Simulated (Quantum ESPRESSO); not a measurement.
Runs of Quantum ESPRESSO 7.5 on HgS. Symmetry: Fm-3m, No. 225, cubic system. The conventional cell has a = 5.582 Å, b = 5.582 Å, c = 5.582 Å, α = 90.00°, β = 90.00°, γ = 90.00°. Hg (site symmetry m-3m) has 6 S at 2.79 Å as nearest neighbours. S (site symmetry m-3m) has 6 Hg at 2.79 Å as nearest neighbours. Measurements of this composition are mostly on another form, of space group No. 152.

```csv
task,level,potentials or basis,spin,cutoff (eV),form of the LDA correlation,gap on the mesh (eV),pressure (GPa)
band structure,BP86,PseudoDojo 0.4.1 SR PBE standard,off,898,-,none,-0.1
band structure,PBEsol,PseudoDojo 0.4 FR PBEsol standard,"SOC, no magnetisation",898,-,none,-5.5
band structure,LDA,GBRV 1.5 LDA,off,612,PZ81,none,(a)
band structure,AM05,PseudoDojo 0.4.1 SR PBE standard,off,898,-,none,-4.4
```

Alike in all rows: cell as given; k mesh 8 × 8 × 8; smearing fermi-dirac 0.05 eV.

**Question.** Estimate the missing entries.

**Answer.** (a) -7.0.

Caveats: spin-orbit coupling is left out, which moves the levels of the heavy elements (some runs); the potentials were made for another functional, which shifts forces and pressure (some runs); some levels on the path didn't converge (some runs).

A k mesh can miss the band edges, and rows without SOC leave out spin-orbit coupling on Hg.

A gap of «none» marks a metal or a gap under the smearing width.

The runs don't all hold the same shells in valence.

Wall times with 2 atoms in the input: LDA band structure, 29 s; BP86 band structure, 48 s; AM05 band structure, 49 s; PBEsol band structure with spin-orbit coupling, 3.6 min. They ran on one thread of Arm Neoverse V2. The times give a sense of scale, and aren't a controlled comparison. The hosts were shared with other jobs.
